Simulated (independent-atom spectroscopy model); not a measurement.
# BaAl₂Si₂O₈: electron mean free paths

Material: BaAl₂Si₂O₈, density 3.165 g/cm³ (from a DFT-relaxed cell). Computed with TPP-2M (inelastic) and free-atom Dirac partial waves (elastic, transport); the effective attenuation length for overlayers is L = λ(1 − 0.738 ω) with albedo ω = λ/(λ + λ_tr). The TPP-2M gap parameter is set to 0, which shortens the paths if the solid is an insulator. Both formulas are extrapolated above 2 keV.

TPP-2M valence count per formula unit: 64; free-electron plasmon energy 21.2 eV.

| energy (eV) | inelastic λ (nm) | elastic (nm) | transport (nm) | albedo | attenuation length (nm) |
| --- | --- | --- | --- | --- | --- |
| 200 | 0.729 | 0.534 | 1.67 | 0.304 | 0.566 |
| 225 | 0.780 | 0.572 | 1.91 | 0.290 | 0.613 |
| 500 | 1.31 | 0.916 | 4.84 | 0.213 | 1.11 |
| 700 | 1.68 | 1.13 | 7.47 | 0.183 | 1.45 |
| 1000 | 2.20 | 1.44 | 12.1 | 0.154 | 1.95 |
| 1030 | 2.25 | 1.47 | 12.6 | 0.151 | 2.00 |
| 3000 | 5.28 | 3.17 | 59.8 | 0.081 | 4.97 |
| 8000 | 12.0 | 6.82 | 279 | 0.041 | 11.7 |
